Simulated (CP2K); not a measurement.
Crystal: AlPt3.

```
Pt Al
1.0
     3.88993    0.00000    0.00000
     0.00000    3.88993    0.00000
     0.00000    0.00000    3.88993
Pt Al
3 1
Direct
  0.50000 0.00000 0.50000
  0.50000 0.50000 0.00000
  0.00000 0.50000 0.50000
  0.00000 0.00000 0.00000
```

The cell comes from a database or a generator and needn't be the stable form of this composition.

| Item | Value |
| --- | --- |
| Program | CP2K 2026.2 |
| Task | single point |
| Functional | PBE |
| Potentials or basis | POTENTIAL_UZH Pt GTH-PBE-q18, Al GTH-PBE-q3; TZVP-MOLOPT-PBE-GTH basis |
| Density cutoff | 6123 eV |
| k mesh | 7 × 7 × 7 |
| Occupations | fermi-dirac, width 0.05 eV |
| Spin | no spin polarisation |

On this cell: pressure 5.0 GPa; largest force zero by symmetry; band gap on the k mesh none (metal or under the smearing width).

The same run follows on a disturbed copy (atoms moved at random, drawn with an rms of 0.05 Å):

```xyz
4
Lattice="3.8899 0.0000 0.0000 0.0000 3.8899 0.0000 0.0000 0.0000 3.8899" Properties=species:S:1:pos:R:3 pbc="T T T"
Pt    1.9271   -0.0467    1.9541
Pt    1.9423    1.9787    0.0059
Pt    0.0254    1.9369    1.9804
Al    0.0312   -0.0181   -0.0229
```

**Question.** What changes?

**Answer.** The energy (extrapolated to zero smearing) moves by +16.5 meV/atom; pressure 5.7 GPa; largest force 1.249 eV/Å; band gap on the k mesh none (metal or under the smearing width).

Forces on the atoms (eV/Å):
```
Pt   0.511  1.128 -0.163
Pt   0.384 -0.823  0.343
Pt  -0.697 -0.482 -0.374
Al  -0.198  0.176  0.193
```

Stress tensor (GPa, compression positive):
```
5.54 0.13 0.03
0.13 5.77 0.02
0.03 0.02 5.90
```

Caveats: the basis of atomic orbitals isn't converged, which shifts pressures, moduli and gaps.

Time and hardware: of two timed runs behind this (PBE single point; inputs of 4 atoms), the shorter needed 28 s of wall time and the longer 47 s, on 2 MPI ranks of AMD EPYC 9R45 (Zen 5). Launch command: `OMP_NUM_THREADS=1 mpirun -n 2 cp2k.psmp -i alpt3_scf.inp -o alpt3_scf.out`. The hosts were shared with other jobs.
